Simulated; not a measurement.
Crystal: TiC.

```
Ti C
1.0
     0.00000    2.16572    2.16572
     2.16572    0.00000    2.16572
     2.16572    2.16572    0.00000
Ti C
1 1
Direct
  0.00000 0.00000 0.00000
  0.50000 0.50000 0.50000
```

The cell is a database's computed one.

Base run:

| Item | Value |
| --- | --- |
| Program | unnamed code |
| Functional | r2SCAN |
| Potentials or basis | all-electron LAPW, scalar-relativistic |
| Cutoff | 313 eV (chosen from the basis error) |
| Basis error allowed | 0.001 eV/atom |
| k mesh | 11 × 11 × 11 |
| Occupations | fermi-dirac, width 0.05 eV |
| Spin | no spin polarisation |

Its results: pressure -0.7 GPa.

Task: The run is repeated on the same cell with these changes: functional from r2SCAN to LDA. What comes out?

Result: Pressure -12.5 GPa.

Cost: of two timed runs behind this (inputs of 2 atoms), the shorter took 9.2 s of wall time and the longer 14 s, on one thread of Arm Neoverse V1 or Arm Neoverse V2. The hosts were shared with other jobs. The program was a development build.
